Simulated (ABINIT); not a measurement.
# SnS (Fm-3m) in ABINIT: notebook

One crystal, SnS, is run at these levels: LDA, PBEsol, r2SCAN, TB-mBJ; tasks: band structure, equation of state.

All numbers are computed with ABINIT 10.8.3 (patched build); they aren't measurements. Logs are shortened: lines on timing, memory, paths and dates and some standing lists are left out, and cuts for length are marked. The log counts tension as positive stress, the text compression.

## 1. The structure

It takes space group Fm-3m (No. 225, cubic). The conventional cell has a = 5.800 Å, b = 5.800 Å, c = 5.800 Å, α = 90.00°, β = 90.00°, γ = 90.00°. Sn (site symmetry m-3m) is surrounded by 6 S at 2.90 Å. S (site symmetry m-3m) is surrounded by 6 Sn at 2.90 Å.

Measurements of this composition are mostly on another form, of space group No. 62.

## 2. Band structure, LDA

run.abi reads:

```
# Datasets: ground state, then fixed potential
ndtset 2

# Pseudopotentials
pp_dirpath "./"
pseudos "Sn.LDA_PW-JTH.xml, S.LDA_PW-JTH.xml"

# Structure
acell 7.7501813124 7.7501813124 7.7501813124
rprim
     0.0000000000     0.7071067812     0.7071067812
     0.7071067812     0.0000000000     0.7071067812
     0.7071067812     0.7071067812     0.0000000000
ntypat 2
znucl 50 16
natom 2
typat 1 2
xred
     0.5000000000     0.5000000000     0.5000000000
     0.0000000000     0.0000000000     0.0000000000

# Plane-wave basis
ecut 22.0
pawecutdg 44.0

# Exchange and correlation
ixc 7

# Bands and occupations
occopt 3
tsmear 0.05 eV

# SCF cycle
nstep 100

# Output
iomode 3
prtwf 0
prteig 0
prtebands 0
prtden1 1

# Dataset 1
kptopt1 1
ngkpt1 8 8 8
nshiftk1 1
shiftk1 0.0 0.0 0.0
nband1 14
tolvrs1 1.0e-9

# Dataset 2: bands along G-X-W-K-G-L-U-W-L-K
iscf2 -2
getden2 1
nband2 20
nbdbuf2 4
tolwfr2 1.0e-11
kptopt2 -9
ndivsm2 6
prteig2 1
kptbounds2
     0.0000000000     0.0000000000     0.0000000000
     0.5000000000     0.0000000000     0.5000000000
     0.5000000000     0.2500000000     0.7500000000
     0.3750000000     0.3750000000     0.7500000000
     0.0000000000     0.0000000000     0.0000000000
     0.5000000000     0.5000000000     0.5000000000
     0.6250000000     0.2500000000     0.6250000000
     0.5000000000     0.2500000000     0.7500000000
     0.5000000000     0.5000000000     0.5000000000
     0.3750000000     0.3750000000     0.7500000000
```

Potentials or basis: JTH PAW LDA v2.0.

Launch:

```bash
$ abinit run.abi > log 2>&1
```

run.abo:

```text
.Version 10.8.3 of ABINIT
 DATASET    1 : space group Fm -3 m (#225); Bravais cF (face-center cubic)
================================================================================
 Values of the parameters that define the memory need for DATASET  1.
     intxc =       0    ionmov =       0      iscf =      17    lmnmax =      18
     lnmax =       6     mgfft =      36  mpssoang =       3    mqgrid =    3001
     natom =       2  nloc_mem =       2    nspden =       1   nspinor =       1
    nsppol =       1      nsym =      48    n1xccc =       1    ntypat =       2
    occopt =       3   xclevel =       1
       mpw =        1634          nfft =       46656          nkpt =          29
 PAW method is used; the additional fine FFT grid is defined by:
   mgfftf=        48    nfftf =    110592
================================================================================
================================================================================

 DATASET    2 : space group Fm -3 m (#225); Bravais cF (face-center cubic)
================================================================================
 Values of the parameters that define the memory need for DATASET  2.
     intxc =       0    ionmov =       0      iscf =      -2    lmnmax =      18
     lnmax =       6     mgfft =      36  mpssoang =       3    mqgrid =    3001
     natom =       2  nloc_mem =       2    nspden =       1   nspinor =       1
    nsppol =       1      nsym =      48    n1xccc =       1    ntypat =       2
    occopt =       3   xclevel =       1
       mpw =        1642          nfft =       46656          nkpt =         103
 PAW method is used; the additional fine FFT grid is defined by:
   mgfftf=        48    nfftf =    110592
================================================================================
================================================================================

--------------------------------------------------------------------------------
------------- Echo of variables that govern the present computation ------------
--------------------------------------------------------------------------------
 -outvars: echo values of preprocessed input variables --------
            acell      7.7501813124E+00  7.7501813124E+00  7.7501813124E+00 Bohr
              amu      1.18710000E+02  3.20660000E+01
             ecut      2.20000000E+01 Hartree
           getden1          0
           getden2          1
             iscf1         17
             iscf2         -2
                       outvar_i_n : Printing only first  50 k-points.
              ixc           7
           jdtset        1    2
                       outvar_i_n : Printing only first  50 k-points.
           kptopt1          1
           kptopt2         -9
         kptrlatt        8    0    0      0    8    0      0    0    8
[... 1132 lines left out ...]
...

 Integrated electronic density in atomic spheres:
 ------------------------------------------------
 Atom  Sphere_radius  Integrated_density
    1        2.51086         11.78031914
    2        1.90380          3.54036645

================================================================================

 ----iterations are completed or convergence reached----

 Mean square residual over all n,k,spin=   59.454E-13; max=  99.895E-13
 reduced coordinates (array xred) for    2 atoms
       0.500000000000      0.500000000000      0.500000000000
       0.000000000000      0.000000000000      0.000000000000

 cartesian coordinates (angstrom) at end:
    1      2.89999999809231     2.89999999809231     2.89999999809231
    2      0.00000000000000     0.00000000000000     0.00000000000000
 length scales=  7.750181312400  7.750181312400  7.750181312400 bohr
              =  4.101219328106  4.101219328106  4.101219328106 angstroms
 Eigenvalues (hartree) for nkpt= 103  k points:
 kpt#   1, nband= 20, wtk=  1.00000, kpt=  0.0000  0.0000  0.0000 (reduced coord)
  -0.57505   -0.57505   -0.57505   -0.57486   -0.57486   -0.29832    0.03315    0.12092
   0.12092    0.12092    0.38746    0.38746    0.38746    0.43239    0.43239    0.43239
   0.51470    0.51470    0.52996    0.59009
 kpt#   2, nband= 20, wtk=  1.00000, kpt=  0.0294  0.0000  0.0294 (reduced coord)
  -0.57505   -0.57504   -0.57504   -0.57487   -0.57486   -0.29797    0.03084    0.12040
   0.12040    0.12404    0.37984    0.38598    0.38598    0.42971    0.43578    0.43578
   0.51511    0.52107    0.53371    0.59296
 kpt#   3, nband= 20, wtk=  1.00000, kpt=  0.0588  0.0000  0.0588 (reduced coord)
  -0.57506   -0.57501   -0.57501   -0.57489   -0.57485   -0.29690    0.02478    0.11887
   0.11887    0.13241    0.36115    0.38267    0.38267    0.42267    0.44475    0.44475
   0.51632    0.53508    0.54397    0.60256
 kpt#   4, nband= 20, wtk=  1.00000, kpt=  0.0882  0.0000  0.0882 (reduced coord)
  -0.57507   -0.57497   -0.57497   -0.57493   -0.57483   -0.29515    0.01669    0.11640
   0.11640    0.14401    0.33773    0.37927    0.37927    0.41319    0.45748    0.45748
   0.51835    0.54886    0.55882    0.62068
 kpt#   5, nband= 20, wtk=  1.00000, kpt=  0.1176  0.0000  0.1176 (reduced coord)
[... 381 lines left out ...]
   0.09992    0.14371    0.29824    0.31846    0.37313    0.45417    0.56153    0.56529
   0.66254    0.69475    0.70715    0.77428
 kpt# 101, nband= 20, wtk=  1.00000, kpt=  0.4000  0.4000  0.7000 (reduced coord)
  -0.57581   -0.57491   -0.57481   -0.57441   -0.57422   -0.24547   -0.06133    0.02953
   0.09494    0.13420    0.31024    0.32915    0.38176    0.44112    0.56830    0.57424
   0.66879    0.69178    0.70954    0.76649
 kpt# 102, nband= 20, wtk=  1.00000, kpt=  0.3875  0.3875  0.7250 (reduced coord)
  -0.57589   -0.57498   -0.57475   -0.57436   -0.57420   -0.24418   -0.05499    0.02036
   0.09055    0.12584    0.31967    0.33921    0.38869    0.42913    0.57385    0.58751
   0.67088    0.68428    0.71956    0.75337
 kpt# 103, nband= 20, wtk=  1.00000, kpt=  0.3750  0.3750  0.7500 (reduced coord)
  -0.57596   -0.57505   -0.57470   -0.57431   -0.57418   -0.24346   -0.04955    0.01501
   0.08684    0.11856    0.32621    0.34837    0.39375    0.41896    0.58199    0.59823
   0.67334    0.67550    0.72918    0.74055

== END DATASET(S) ==============================================================
================================================================================

 -outvars: echo values of variables after computation  --------
            acell      7.7501813124E+00  7.7501813124E+00  7.7501813124E+00 Bohr
           etotal1    -8.0268071003E+01
            fcart1    -0.0000000000E+00 -0.0000000000E+00 -0.0000000000E+00
                      -0.0000000000E+00 -0.0000000000E+00 -0.0000000000E+00
            rprim      0.0000000000E+00  7.0710678120E-01  7.0710678120E-01
                       7.0710678120E-01  0.0000000000E+00  7.0710678120E-01
                       7.0710678120E-01  7.0710678120E-01  0.0000000000E+00
           strten1     1.1347202748E-04  1.1347202748E-04  1.1347202748E-04
                       0.0000000000E+00  0.0000000000E+00  0.0000000000E+00
           xangst      2.8999999981E+00  2.8999999981E+00  2.8999999981E+00
                       0.0000000000E+00  0.0000000000E+00  0.0000000000E+00
             xred      5.0000000000E-01  5.0000000000E-01  5.0000000000E-01
                       0.0000000000E+00  0.0000000000E+00  0.0000000000E+00
 Calculation completed.
```

Wall time 1.8 min (1 thread of Arm Neoverse V1, shared host); peak memory 0.14 GiB.

Results:

| Quantity | Value |
| --- | --- |
| Free energy | -2184.2055 eV |
| Pressure | -3.3 GPa |
| Band gap along the path | 0.22 eV, indirect (least direct gap 0.27 eV) |
| Valence electrons inside the program's atomic spheres | Sn 11.78; S 3.54 |

Levels at the corners of the path, in eV from the valence-band top:
```
point  band 6  band 7  band 8  band 9  band 10  band 11  band 12  band 13  band 14  band 15
    Γ  -13.97   -4.95   -2.56   -2.56    -2.56     4.69     4.69     4.69     5.92     5.92
    X  -12.47   -6.00   -5.87   -3.97    -3.97     2.96     5.35     5.35     5.44    10.23
    W  -12.43   -7.07   -5.07   -5.07    -1.06     1.65     4.37     4.37     7.57     7.57
    K  -12.47   -7.20   -5.44   -3.49    -2.62     3.03     3.63     4.87     5.55     9.99
    Γ  -13.97   -4.95   -2.56   -2.56    -2.56     4.69     4.69     4.69     5.92     5.92
    L  -12.82   -8.35   -2.32   -2.32    -0.10     0.58     1.35     1.35     8.21    10.00
    U  -12.47   -7.20   -5.44   -3.49    -2.62     3.03     3.63     4.87     5.55     9.99
    W  -12.43   -7.07   -5.07   -5.07    -1.06     1.65     4.37     4.37     7.57     7.57
    L  -12.82   -8.35   -2.32   -2.32    -0.10     0.58     1.35     1.35     8.21    10.00
    K  -12.47   -7.20   -5.44   -3.49    -2.62     3.03     3.63     4.87     5.55     9.99
```

Caveat: spin-orbit coupling is left out, which moves the levels of the heavy elements.

## 3. Band structure, PBEsol

Changes to run.abi since step 2:

```diff
@@ -5,3 +5,3 @@
 pp_dirpath "./"
-pseudos "Sn.LDA_PW-JTH.xml, S.LDA_PW-JTH.xml"
+pseudos "Sn.GGA_PBE-JTH.xml, S.GGA_PBE-JTH.xml"
 
@@ -24,5 +24,6 @@
 pawecutdg 44.0
+pawxcdev 0
 
 # Exchange and correlation
-ixc 7
+ixc -116133
```

Potentials or basis: JTH PAW PBE v2.0.

Launch:

```bash
$ abinit run.abi > log 2>&1
```

run.abo:

```text
.Version 10.8.3 of ABINIT
 DATASET    1 : space group Fm -3 m (#225); Bravais cF (face-center cubic)
================================================================================
 Values of the parameters that define the memory need for DATASET  1.
     intxc =       0    ionmov =       0      iscf =      17    lmnmax =      18
     lnmax =       6     mgfft =      36  mpssoang =       3    mqgrid =    3001
     natom =       2  nloc_mem =       2    nspden =       1   nspinor =       1
    nsppol =       1      nsym =      48    n1xccc =       1    ntypat =       2
    occopt =       3   xclevel =       2
       mpw =        1634          nfft =       46656          nkpt =          29
 PAW method is used; the additional fine FFT grid is defined by:
   mgfftf=        48    nfftf =    110592
================================================================================
================================================================================

 DATASET    2 : space group Fm -3 m (#225); Bravais cF (face-center cubic)
================================================================================
 Values of the parameters that define the memory need for DATASET  2.
     intxc =       0    ionmov =       0      iscf =      -2    lmnmax =      18
     lnmax =       6     mgfft =      36  mpssoang =       3    mqgrid =    3001
     natom =       2  nloc_mem =       2    nspden =       1   nspinor =       1
    nsppol =       1      nsym =      48    n1xccc =       1    ntypat =       2
    occopt =       3   xclevel =       2
       mpw =        1642          nfft =       46656          nkpt =         103
 PAW method is used; the additional fine FFT grid is defined by:
   mgfftf=        48    nfftf =    110592
================================================================================
================================================================================

--------------------------------------------------------------------------------
------------- Echo of variables that govern the present computation ------------
--------------------------------------------------------------------------------
 -outvars: echo values of preprocessed input variables --------
[... 1159 lines left out ...]
 length scales=  7.750181312400  7.750181312400  7.750181312400 bohr
              =  4.101219328106  4.101219328106  4.101219328106 angstroms
 Eigenvalues (hartree) for nkpt= 103  k points:
 kpt#   1, nband= 20, wtk=  1.00000, kpt=  0.0000  0.0000  0.0000 (reduced coord)
  -0.57367   -0.57367   -0.57367   -0.57338   -0.57338   -0.29783    0.03858    0.12197
   0.12197    0.12197    0.39282    0.39282    0.39282    0.43257    0.43257    0.43257
   0.51478    0.51478    0.53008    0.59296
 kpt#   2, nband= 20, wtk=  1.00000, kpt=  0.0294  0.0000  0.0294 (reduced coord)
  -0.57367   -0.57366   -0.57366   -0.57339   -0.57337   -0.29748    0.03613    0.12145
   0.12145    0.12522    0.38494    0.39110    0.39110    0.42988    0.43620    0.43620
   0.51519    0.52139    0.53385    0.59587
 kpt#   3, nband= 20, wtk=  1.00000, kpt=  0.0588  0.0000  0.0588 (reduced coord)
  -0.57368   -0.57363   -0.57363   -0.57341   -0.57336   -0.29642    0.02979    0.11992
   0.11992    0.13387    0.36580    0.38739    0.38739    0.42282    0.44560    0.44560
   0.51641    0.53582    0.54413    0.60555
 kpt#   4, nband= 20, wtk=  1.00000, kpt=  0.0882  0.0000  0.0882 (reduced coord)
  -0.57370   -0.57359   -0.57359   -0.57345   -0.57335   -0.29468    0.02141    0.11745
   0.11745    0.14576    0.34204    0.38370    0.38370    0.41331    0.45864    0.45864
   0.51844    0.54995    0.55901    0.62375
 kpt#   5, nband= 20, wtk=  1.00000, kpt=  0.1176  0.0000  0.1176 (reduced coord)
[... 381 lines left out ...]
   0.10084    0.14685    0.30123    0.32216    0.37646    0.45563    0.56365    0.56590
   0.66435    0.69654    0.70934    0.77637
 kpt# 101, nband= 20, wtk=  1.00000, kpt=  0.4000  0.4000  0.7000 (reduced coord)
  -0.57434   -0.57352   -0.57334   -0.57303   -0.57284   -0.24559   -0.05713    0.03061
   0.09590    0.13723    0.31323    0.33292    0.38493    0.44273    0.56887    0.57671
   0.67069    0.69370    0.71151    0.76845
 kpt# 102, nband= 20, wtk=  1.00000, kpt=  0.3875  0.3875  0.7250 (reduced coord)
  -0.57442   -0.57359   -0.57327   -0.57298   -0.57283   -0.24430   -0.05063    0.02139
   0.09153    0.12875    0.32252    0.34306    0.39186    0.43089    0.57440    0.59027
   0.67272    0.68621    0.72156    0.75527
 kpt# 103, nband= 20, wtk=  1.00000, kpt=  0.3750  0.3750  0.7500 (reduced coord)
  -0.57449   -0.57367   -0.57321   -0.57293   -0.57280   -0.24358   -0.04506    0.01600
   0.08784    0.12137    0.32879    0.35230    0.39704    0.42096    0.58254    0.60103
   0.67519    0.67734    0.73160    0.74201

== END DATASET(S) ==============================================================
================================================================================

 -outvars: echo values of variables after computation  --------
            acell      7.7501813124E+00  7.7501813124E+00  7.7501813124E+00 Bohr
           etotal1    -8.0050002926E+01
            fcart1    -0.0000000000E+00 -0.0000000000E+00 -0.0000000000E+00
                      -0.0000000000E+00 -0.0000000000E+00 -0.0000000000E+00
            rprim      0.0000000000E+00  7.0710678120E-01  7.0710678120E-01
                       7.0710678120E-01  0.0000000000E+00  7.0710678120E-01
                       7.0710678120E-01  7.0710678120E-01  0.0000000000E+00
           strten1     6.0589603403E-05  6.0589603403E-05  6.0589603403E-05
                       0.0000000000E+00  0.0000000000E+00  0.0000000000E+00
           xangst      2.8999999981E+00  2.8999999981E+00  2.8999999981E+00
                       0.0000000000E+00  0.0000000000E+00  0.0000000000E+00
             xred      5.0000000000E-01  5.0000000000E-01  5.0000000000E-01
                       0.0000000000E+00  0.0000000000E+00  0.0000000000E+00
 Calculation completed.
```

Run time: 1.9 min. Hardware: 1 thread of Arm Neoverse V1, shared host; peak memory 0.15 GiB.

What came out:

| Item | Value |
| --- | --- |
| Free energy | -2178.2715 eV |
| Pressure | -1.8 GPa |
| Band gap along the path | 0.22 eV, indirect (least direct gap 0.24 eV) |
| Valence electrons inside the program's atomic spheres | Sn 11.76; S 3.53 |

Levels at the corners of the path, in eV from the valence-band top:
```tsv
point	band 8	band 9	band 10	band 11	band 12	band 13
Γ	-2.60	-2.60	-2.60	4.77	4.77	4.77
X	-5.91	-4.01	-4.01	2.89	5.41	5.41
W	-5.11	-5.11	-1.07	1.68	4.36	4.36
K	-5.49	-3.53	-2.62	3.02	3.66	4.88
Γ	-2.60	-2.60	-2.60	4.77	4.77	4.77
L	-2.38	-2.38	-0.10	0.62	1.38	1.38
U	-5.49	-3.53	-2.62	3.02	3.66	4.88
W	-5.11	-5.11	-1.07	1.68	4.36	4.36
L	-2.38	-2.38	-0.10	0.62	1.38	1.38
K	-5.49	-3.53	-2.62	3.02	3.66	4.88
```

Caveat: the PAW data sets were made with another functional, which shifts forces and pressure a little; spin-orbit coupling is left out, which moves the levels of the heavy elements.

[end of part 1 of 2]
